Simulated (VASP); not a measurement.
The system is CSO.

```
S O C
1.0
     3.29399    1.90179    2.02352
    -3.29399    1.90179    2.02352
     0.00000   -3.80357    2.02352
S O C
1 1 1
Direct
  0.54100 0.54100 0.54100
  0.99149 0.99149 0.99149
  0.79770 0.79770 0.79770
```

The cell comes from a database or a generator and needn't be the stable form of this composition.

```yaml
Program: VASP 6.6.1
Task: relaxation of cell and atoms
Functional: LDA
Potentials_or_basis: VASP PAW LDA potentials, release 64 (S, O, C)
Cutoff: 600 eV
k_mesh: 6 × 6 × 6
Occupations: gaussian, width 0.02 eV
Spin: no spin polarisation
```

At the start: pressure -2.2 GPa; volume 25.35 Å³/atom.

Question: Where does the relaxation end?

Answer: Over 38 steps the energy falls by 47.6 meV/atom and the volume is 17.74 Å³/atom (-30.0 %); space group R3m (No. 160, to 0.05 Å).

Step by step:
| step | energy change (eV) | largest force (eV/Å) | pressure (GPa) | volume (Å³) |
| --- | --- | --- | --- | --- |
| 1 | 0.0000 | 0.7094 | -2.23 | 76.06 |
| 2 | 0.4455 | 10.6008 | 11.39 | 72.22 |
| 3 | -0.0080 | 0.2631 | -1.02 | 75.58 |
| 4 | -0.0081 | 0.3225 | -0.89 | 75.54 |
| 5 | -0.0035 | 1.8134 | -0.34 | 73.86 |
| 6 | -0.0112 | 0.5041 | -0.71 | 74.87 |
| 7 | -0.0166 | 0.5029 | -0.61 | 74.07 |
| 8 | -0.0323 | 0.6380 | -0.30 | 71.71 |
| 9 | -0.0610 | 0.9235 | 0.50 | 67.14 |
| 10 | -0.0943 | 1.6736 | 3.08 | 58.57 |
| 11 | -0.0925 | 2.0991 | 4.53 | 55.44 |
| 12 | -0.0937 | 2.0724 | 4.51 | 55.30 |
| 13 | -0.0971 | 1.9933 | 4.48 | 54.88 |
| 14 | -0.1030 | 1.8381 | 4.41 | 54.06 |
| 15 | -0.1112 | 1.5381 | 4.34 | 52.44 |
| 16 | -0.1108 | 1.1738 | 4.43 | 49.28 |
| 17 | -0.1137 | 1.3366 | 4.36 | 50.76 |
| 18 | -0.1189 | 1.2247 | 3.91 | 50.99 |
| 19 | -0.1311 | 0.8988 | 2.60 | 51.71 |
| 20 | -0.1416 | 0.5141 | 0.18 | 53.16 |
| 21 | -0.1417 | 0.5361 | -0.03 | 53.30 |
| 22 | -0.1424 | 0.3435 | -0.01 | 53.34 |
| 23 | -0.1428 | 0.0096 | 0.01 | 53.41 |
| 24 | -0.1428 | 0.0095 | 0.01 | 53.41 |
| 25 | -0.1428 | 0.0084 | 0.00 | 53.41 |
| 26 | -0.1429 | 0.0239 | -0.05 | 53.41 |
| 27 | -0.1429 | 0.0171 | -0.04 | 53.41 |
| 28 | -0.1429 | 0.0269 | -0.03 | 53.40 |
| 29 | -0.1429 | 0.0256 | -0.03 | 53.40 |
| 30 | -0.1429 | 0.0213 | -0.03 | 53.39 |
| 31 | -0.1429 | 0.0126 | -0.01 | 53.37 |
| 32 | -0.1429 | 0.0106 | 0.02 | 53.33 |
| 33 | -0.1429 | 0.0488 | 0.09 | 53.25 |
| 34 | -0.1429 | 0.0323 | 0.06 | 53.29 |
| 35 | -0.1429 | 0.0294 | 0.05 | 53.28 |
| 36 | -0.1429 | 0.0221 | 0.04 | 53.26 |
| 37 | -0.1429 | 0.0168 | -0.01 | 53.23 |
| 38 | -0.1429 | 0.0034 | 0.00 | 53.23 |

Final structure:
```
S O C
1.0
     2.86652    1.65499    1.86995
    -2.86652    1.65499    1.86995
     0.00000   -3.30997    1.86995
S O C
1 1 1
Direct
  0.52345 0.52345 0.52345
  0.00769 0.00769 0.00769
  0.79905 0.79905 0.79905
```

Caveat: the standard files for N, O and F lose accuracy on very short bonds; the volume moved by over 15 % at a fixed basis, so the end points are rough.

Run time: the LDA cell relaxation behind this (3 atoms in its input) needed 11 min of wall time on one MPI rank of Intel Xeon Platinum 8259CL (Skylake/Cascade Lake). Command: `mpirun -np 1 vasp_std > vasp.out`. The host was shared with other jobs, which can slow a run.
